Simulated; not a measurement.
**NiO2 under changes of volume**

One of the cells (10.443 Å³/atom); the others are scaled copies at fixed shape and fractional positions:

```xyz
3
Lattice="2.7988 0.0000 0.0000 -1.3994 2.4238 0.0000 0.0000 0.0000 4.6183" Properties=species:S:1:pos:R:3 pbc="T T T"
Ni    0.0000    0.0000    2.3091
O     0.0000    1.6159    1.3576
O     1.3994    0.8079    3.2607
```

The cell comes from a database or a generator and needn't be the stable form of this composition.

```yaml
Program: an electronic-structure code
Functional: PBEsol
Potentials_or_basis: all-electron LAPW, scalar-relativistic
Cutoff: 475 eV (chosen from the basis error)
Basis_error_allowed: 0.001 eV/atom
k_mesh: 11 × 11 × 6
Occupations: fermi-dirac, width 0.05 eV
Spin: collinear spin, ferromagnetic start
Starting_moments: "[1.0, 0.0, 0.0] μB"
```

```csv
volume (Å³/atom),energy over the lowest point (meV/atom),pressure (GPa),gap on the mesh (eV),largest force (eV/Å)
9.816,9.95,8.6,0.97,0.408
10.025,1.95,3.7,0.94,0.088
10.234,0.00,-0.7,0.92,0.206
10.443,?,?,?,?
10.652,11.73,-8.1,0.88,0.724
10.861,24.30,-11.2,0.86,0.952
11.070,40.69,-13.9,0.84,1.162
```

**Question.** What does the run at 10.443 Å³/atom give?

**Answer.** Energy over the lowest point 3.46 meV/atom; pressure -4.6 GPa; gap on the mesh 0.90 eV; largest force 0.476 eV/Å.

Worked out: A Birch-Murnaghan fit of order 3 (a polynomial in V^(-2/3)) to the other rows has its minimum at 10.20 Å³/atom with B0 = V·E''(V) = 206 GPa and B' = 4.6 at fixed shape and positions, which overstates the stiffness. It gives 3.46 meV/atom at 10.443 Å³/atom, against the run's 3.46, and -dE/dV = -4.6 GPa, against -4.6. A straight line through the other rows of the gap, of slope -1.05 eV per unit of ln V, gives 0.90 eV, against the run's 0.90.

Energies are extrapolated to zero smearing.

Caveats: an odd mesh through Γ misses points on the zone boundary, where band edges often lie; the starting moments weren't kept; forces of over 1 eV/Å show positions far from the minimum, so gaps and moduli don't describe the material at rest (some runs).

Cost: 7 timed runs behind this (PBEsol single point; inputs of 3 atoms) took 43 to 58 s of wall time each (median 48 s), on 4 threads of AMD EPYC 7R43 (Zen 3). Launch command: `dft run input.yaml --threads 4 --pin off --max-ram 12288MiB --backend cpu --events-out ev --progress --plain --runs-dir out`. The hosts were shared with other jobs. The program was a development build.
